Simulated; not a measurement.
# Ba3MgNb2O9: a single-point run

Aim: the field gradients at the nuclei of Ba3MgNb2O9, from a sound single-point run.

Program: an electronic-structure code. Level of theory: DFT, PBE, plane-wave PAW, default files, scalar-relativistic. These are calculated values, not measurements.

## (1) The starting structure

It takes space group P-3m1 (No. 164, trigonal). The conventional cell has a = 5.775 Å, b = 5.775 Å, c = 7.088 Å, α = 90.00°, β = 90.00°, γ = 120.00°. Around Ba (site symmetry 3m) lie 12 O at 2.88 to 2.92 Å. Ba (site symmetry -3m) has 12 O at 2.87 to 2.89 Å as nearest neighbours. Around Mg (site symmetry -3m) lie 6 O at 2.11 Å. Nb (site symmetry 3m) is surrounded by 6 O at 1.93 to 2.10 Å. O (site symmetry 2/m) is surrounded by 2 Nb at 2.10 Å and 4 Ba at 2.88 to 2.89 Å. O (site symmetry m) has 1 Nb at 1.93 Å and 1 Mg at 2.11 Å as nearest neighbours.

Structure file:

```
Ba Mg Nb O
1.0
     5.77544    0.00000    0.00000
    -2.88772    5.00168    0.00000
     0.00000    0.00000    7.08762
Ba Mg Nb O
3 1 2 9
Direct
  0.33333 0.66667 0.66814
  0.66667 0.33333 0.33186
  0.00000 0.00000 0.00000
  0.00000 0.00000 0.50000
  0.33333 0.66667 0.17921
  0.66667 0.33333 0.82079
  0.50000 0.00000 0.00000
  0.00000 0.50000 0.00000
  0.50000 0.50000 0.00000
  0.17061 0.34122 0.32570
  0.65878 0.82939 0.32570
  0.17061 0.82939 0.32570
  0.34122 0.17061 0.67430
  0.82939 0.65878 0.67430
  0.82939 0.17061 0.67430
```

## (2) Running it

Contents of input.yaml:

```yaml
crystal:
  lattice:
    - [5.7754409708, 0.0, 0.0]
    - [-2.8877204854, 5.0016785988, 0.0]
    - [0.0, 0.0, 7.08762]
  atoms:
    - { symbol: Ba, position: [0.3333333333, 0.6666666667, 0.66814] }
    - { symbol: Ba, position: [0.6666666667, 0.3333333333, 0.33186] }
    - { symbol: Ba, position: [0.0, 0.0, 0.0] }
    - { symbol: Mg, position: [0.0, 0.0, 0.5] }
    - { symbol: Nb, position: [0.3333333333, 0.6666666667, 0.17921] }
    - { symbol: Nb, position: [0.6666666667, 0.3333333333, 0.82079] }
    - { symbol: O, position: [0.5, 0.0, 0.0] }
    - { symbol: O, position: [0.0, 0.5, 0.0] }
    - { symbol: O, position: [0.5, 0.5, 0.0] }
    - { symbol: O, position: [0.17061, 0.34122, 0.3257] }
    - { symbol: O, position: [0.65878, 0.82939, 0.3257] }
    - { symbol: O, position: [0.17061, 0.82939, 0.3257] }
    - { symbol: O, position: [0.34122, 0.17061, 0.6743] }
    - { symbol: O, position: [0.82939, 0.65878, 0.6743] }
    - { symbol: O, position: [0.82939, 0.17061, 0.6743] }
kpoints:
  mp_grid: { grid: [5, 5, 3] }
scf:
  occupations: { method: fixed }
  max_iter: 80
hamiltonian:
  xc: pbe
  pseudopotentials: { kind: paw }
output:
  forces: true
  stress: true
  populations: true
  efg:
    quadrupole_moments_barn: { Ba: 0.236, Mg: 0.1994, Nb: -0.32, O: -0.02558 }
    contact_densities: true
```

Run with:

```sh
$ dft run input.yaml --threads 1 --pin off --max-ram 2560MiB --backend cpu --events-out ev --progress --plain --runs-dir out
```

Q: Will this input give a usable result? If not, why, and what should change?

The program finished normally, with warnings (gradients without spin orbit). That alone doesn't make the input a sound one.

Fixed occupations are right only where a gap separates filled from empty bands at every k-point. This system has one (2.87 eV on the mesh), so they are sound here.

The occupations need no remedy; a run with other occupations serves as a check.

Timing: of two timed runs behind this (inputs of 15 atoms), the shorter took 10 s of wall time and the longer 11 s, on one thread of Intel Xeon 6975P-C (Granite Rapids). The hosts were shared with other jobs. The program was a development build.
